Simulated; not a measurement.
# AlMo4S8: a single-point run

Aim: the field gradients at the nuclei of AlMo4S8, from a sound single-point run.

Program: an electronic-structure code. Level of theory: DFT, PBE, plane-wave PAW, default files, scalar-relativistic. These are calculated values, not measurements.

**1. Starting point**

It takes space group F-43m (No. 216, cubic). Conventional cell: a = 9.719 Å, b = 9.719 Å, c = 9.719 Å, α = 90.00°, β = 90.00°, γ = 90.00°. Around Al (site symmetry -43m) lie 4 S at 2.25 Å. Mo (site symmetry 3m) is surrounded by 6 S at 2.35 to 2.60 Å. Around S (site symmetry 3m) lie 3 Mo at 2.35 Å. Around S (site symmetry 3m) lie 1 Al at 2.25 Å and 3 Mo at 2.60 Å.

Coordinates:

```xyz
13
Lattice="0.0000 4.8593 4.8593 4.8593 0.0000 4.8593 4.8593 4.8593 0.0000" Properties=species:S:1:pos:R:3 pbc="T T T"
Al    0.0000    0.0000    0.0000
Mo    3.8602    5.8583    3.8602
Mo    3.8602    3.8602    5.8583
Mo    5.8583    5.8583    5.8583
Mo    5.8583    3.8602    3.8602
S     6.1664    3.5521    6.1664
S     6.1664    6.1664    3.5521
S     3.5521    3.5521    3.5521
S     3.5521    6.1664    6.1664
S     6.1586    8.4191    6.1586
S     6.1586    6.1586    8.4191
S     8.4191    8.4191    8.4191
S     8.4191    6.1586    6.1586
```

**2. The run**

The input, input.yaml:

```yaml
crystal:
  lattice:
    - [0.0, 4.85925, 4.85925]
    - [4.85925, 0.0, 4.85925]
    - [4.85925, 4.85925, 0.0]
  atoms:
    - { symbol: Al, position: [0.0, 0.0, 0.0] }
    - { symbol: Mo, position: [0.6028, 0.1916, 0.6028] }
    - { symbol: Mo, position: [0.6028, 0.6028, 0.1916] }
    - { symbol: Mo, position: [0.6028, 0.6028, 0.6028] }
    - { symbol: Mo, position: [0.1916, 0.6028, 0.6028] }
    - { symbol: S, position: [0.3655, 0.9035, 0.3655] }
    - { symbol: S, position: [0.3655, 0.3655, 0.9035] }
    - { symbol: S, position: [0.3655, 0.3655, 0.3655] }
    - { symbol: S, position: [0.9035, 0.3655, 0.3655] }
    - { symbol: S, position: [0.8663, 0.4011, 0.8663] }
    - { symbol: S, position: [0.8663, 0.8663, 0.4011] }
    - { symbol: S, position: [0.8663, 0.8663, 0.8663] }
    - { symbol: S, position: [0.4011, 0.8663, 0.8663] }
kpoints:
  mp_grid: { grid: [6, 6, 6] }
scf:
  occupations: { method: fermi_dirac, width: 0.05 }
  max_iter: 75
hamiltonian:
  xc: pbe
  pseudopotentials: { kind: paw }
output:
  forces: true
  stress: true
  populations: true
  efg:
    quadrupole_moments_barn: { Al: 0.1466, Mo: -0.022, S: -0.0694 }
    contact_densities: true
basis:
  ecutwfc: "50 eV"
```

Run with:

```console
dft run input.yaml --threads 1 --pin off --max-ram 2560MiB --backend cpu --events-out ev --progress --plain --runs-dir out
```

What happens when this is run?

This run ends as converged, with warnings (cutoff below recommended, gradients without spin orbit). It gives a pressure of -91 GPa and a largest force of 24.2 eV/Å, which is large.

Look at the input: basis.ecutwfc is 50 eV. With so few plane waves the basis is incomplete by a wide margin. The potentials' recommended cutoff is 420 eV.

To check: delete basis.ecutwfc (the default then holds).

Of two timed runs behind this (inputs of 13 atoms), the shorter took 6.9 s of wall time and the longer 30 s, on one thread of Arm Neoverse V1. The hosts were shared, so the times are rough. The program was a development build.
